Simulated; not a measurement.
TiRh: the effect of functional

The system is TiRh.

```xyz
2
Lattice="2.9270 0.0000 0.0000 0.0000 2.9270 0.0000 0.0000 0.0000 3.2816" Properties=species:S:1:pos:R:3 pbc="T T T"
Rh    0.0000    0.0000    0.0000
Ti    1.4635    1.4635    1.6408
```

The cell isn't the ideal one: volume scaled by 0.94.

Alike in all runs:

- Program: an electronic-structure code
- Task: single point
- Potentials or basis: built-in PAW
- k mesh: 9 × 9 × 8
- Occupations: fermi-dirac, width 0.05 eV
- Spin: no spin polarisation

```tsv
functional	cutoff	pressure (GPa)
LDA	420 eV (not typed: the program's choice for these potentials)	?
PBEsol	420 eV (not typed: the program's choice for these potentials)	6.1
r2SCAN	500 eV (not typed: the program's choice for these potentials)	10.6
```

Problem. What does the run with functional LDA give?

Solution. Pressure 0.2 GPa.

Caveats: the PAW data sets come from PBE, with cores solved anew for the run's functional, which leaves a small shift of forces and pressure.

Wall-clock times with 2 atoms in the input: LDA single point, 5.2 s; PBEsol single point, 7.4 s; r2SCAN single point, 10 s. They ran on 2 threads of Intel Xeon at 2.5 GHz (Skylake/Cascade Lake). Each time covers all that its run computed. The hosts were shared with other jobs. The program was a development build.
